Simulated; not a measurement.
**ZrH under strain**

All numbers below come from DFT r2SCAN, scalar-relativistic, plane waves, PAW. (500 eV cutoff, 16×16×10 k-mesh, Gaussian smearing of 0.10 eV, no spin polarisation)

The relaxed crystal:

```
Zr H
1.0
     3.24298    0.00000    0.00000
     0.00000    3.24298    0.00000
     0.00000    0.00000    4.98249
Zr H
2 2
Cartesian
  0.0000 1.6215 0.0000
  1.6215 0.0000 2.4912
  0.0000 0.0000 3.7369
  0.0000 0.0000 1.2456
```

Deformation: biaxial strain in the a-b plane, with the length and tilt of c and the atoms relaxed, all within the symmetry that the strain leaves. Energies are extrapolated to zero smearing.

Q: Give the structure at +1.0 %.

A:
```
Zr H
1.0
     3.27541    0.00000    0.00000
     0.00000    3.27541    0.00000
     0.00000    0.00000    4.93053
Zr H
2 2
Cartesian
  0.0000 1.6377 0.0000
  1.6377 0.0000 2.4653
  0.0000 0.0000 3.6979
  0.0000 0.0000 1.2326
```
Space group P4_2/mmc (131), 1.2 meV/atom over the relaxed crystal.

Wall-clock times with 4 atoms in the input, where recorded: r2SCAN single point, 33 s; r2SCAN cell relaxation (6 runs), 2 to 3.1 min each. They ran on one thread of Arm Neoverse V1. Each time covers all that its run computed. The hosts were shared, so the times are rough. The program was a development build.
